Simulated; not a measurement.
SnS: an elastic constant from a strain scan

Theory: DFT PBE+D3(BJ), scalar-relativistic, plane waves, PAW. Settings: plane waves to 420 eV, k-mesh 10×10×10 (Γ-centred), Gaussian smearing 0.03 eV. No spin polarisation. Energies are free energies at this smearing, counted from the undisturbed cell; pressure is positive in compression.

Reference structure (relaxed at this level; this zinc-blende form isn't the usual structure):

```
CELL_PARAMETERS angstrom
0.00000 3.25357 3.25357
3.25357 0.00000 3.25357
3.25357 3.25357 0.00000
ATOMIC_POSITIONS crystal
Sn 0.00000 0.00000 0.00000
S 0.75000 0.75000 0.75000
```

The cell is strained by ε times the Voigt pattern (1, 1, 0, 0, 0, 0) (xx, yy, zz, yz, xz, xy; engineering shear) with fractional coordinates fixed. The cell holds 2 atoms in V0 = 68.88 Å³. The stress column is τ = (1/V0) dE/dε, got from the stress tensor σ (compression positive) at each point as −det(1 + εP) σ : P(1 + εP)⁻¹, with P the pattern as a tensor.

```csv
ε,ΔE (meV/atom),τ (GPa)
-0.0200,7.560,-3.152
-0.0150,4.466,-2.577
-0.0100,2.076,-1.848
-0.0050,0.541,-0.980
0.0000,0.000,-0.016
0.0050,0.523,0.995
0.0100,2.133,2.000
0.0150,4.802,2.957
0.0175,6.514,3.409
0.0200,?,?
```

Question: Which combination of elastic constants does this scan measure, and how large is it?

Answer: For small ε, τ = τ0 + Kε with K = pᵀCp, which for this pattern is 2(C11 + C12) in the cubic axes. The parabola through τ at ε = -0.0050, 0 and 0.0050 has slope K = 198 GPa at zero. The energies per cell, E = NΔE, of the same two points give K = 2[E(ε₊)/ε₊ − E(ε₋)/ε₋]/[(ε₊ − ε₋)V0] = 198 GPa, in agreement.

Question: Predict the withheld row at ε = 0.0200 from the harmonic law, and compare.

Answer: ΔE = V0(τ0 ε + Kε²/2)/N = 8.423 meV/atom and τ = 3.93 GPa. The calculation gives 8.463 meV/atom and 3.84 GPa, a miss of 0.5 % of the harmonic energy, so the harmonic law still holds on this side, though at ε = -0.0200 the energy lies 12 % below it.

The gap closes along the scan, which can put kinks into the curve.

Cost: 10 runs of about 1.7 core-minutes in all, on Intel Xeon Platinum 8175M (Skylake/Cascade Lake) (shared hosts).